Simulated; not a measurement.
# What moves the field gradients of Ti8C5?

Cell of run 1: a Materials Project structure (computed, not necessarily an observed phase), atoms as given.

Space group R-3m:H (No. 166); a = 6.1284, c = 14.8397 Å, γ = 120.00°.

| site | Wyckoff | site symmetry | x | y | z |
| --- | --- | --- | --- | --- | --- |
| Ti1 | 18h | .m | 0.8288 | 0.1712 | 0.4208 |
| Ti7 | 6c | 3m | 0.0000 | 0.0000 | 0.2446 |
| C9 | 9d | .2/m | 0.8333 | 0.6667 | 0.1667 |
| C12 | 3b | -3m | 0.0000 | 0.0000 | 0.5000 |
| C13 | 3a | -3m | 0.0000 | 0.0000 | 0.0000 |

One atom of each set is listed; the run and its k-mesh use a cell of 13 atoms with edges of 6.08, 6.08, 6.08 Å.

Relaxed positions (PBE, cell held):

Ti1 (0.8287, 0.1713, 0.4210)
Ti7 (0.0000, 0.0000, 0.2445)
C9 (0.8333, 0.6667, 0.1667)
C12 (0.0000, 0.0000, 0.5000)
C13 (0.0000, 0.0000, 0.0000)

All runs are DFT with the program (plane waves and PAW, scalar-relativistic unless spin–orbit coupling is named, Γ-centred meshes, Fermi–Dirac smearing where given) in this cell.

Run 1: PBE, gradients read without the response of the cores, atoms as given; 420 eV, 7×7×7 k-points, smearing 0.05 eV.
Run 2: PBE, gradients read without the response of the cores, atoms relaxed; 420 eV, 7×7×7 k-points, smearing 0.05 eV.
Run 3: r2SCAN, gradients read without the response of the cores, at the relaxed atoms; 500 eV, 7×7×7 k-points, smearing 0.05 eV.

Q: What does each run give, and what moves the gradients most?

A: 

| run | Ti1 V_zz (η) | Ti7 V_zz (η) | C9 V_zz (η) | C12 V_zz (η) |
| --- | --- | --- | --- | --- |
| 1 | -4.25 (0.22) | 0.96 (0.00) | 0.33 (0.25) | 0.80 (0.00) |
| 2 | -4.24 (0.23) | 0.97 (0.00) | 0.34 (0.23) | 0.79 (0.00) |
| 3 | -4.19 (0.19) | 0.78 (0.00) | 0.39 (0.28) | 0.91 (0.00) |

V_zz in 10²¹ V/m²; 4 of the 5 sets of like atoms are followed. Against run 1, the gradient tensors on these sites move by at most 0.02 in run 2 (Ti1), 0.17 in run 3 (Ti7). Taken one at a time, the functional (r2SCAN with its higher cutoff) moves the tensors on these sites by up to 0.18 (largest principal value of the change, on Ti7), the positions of the atoms (as given or relaxed) by 0.02 (Ti1).

In runs 1, 2, 3 there is no gap above 0.1 eV, so the gradients can move by 10 % or more with the k-mesh.

Cost: 3 timed runs behind this (inputs of 13 atoms) took 23 to 46 s of wall time each, on one thread of AMD EPYC 9R14 (Zen 4). Launch command: `dft run input.yaml --threads 1 --pin off --max-ram 3072MiB --backend cpu --events-out ev --progress --plain --runs-dir out`. The hosts were shared, and the program was a development build.
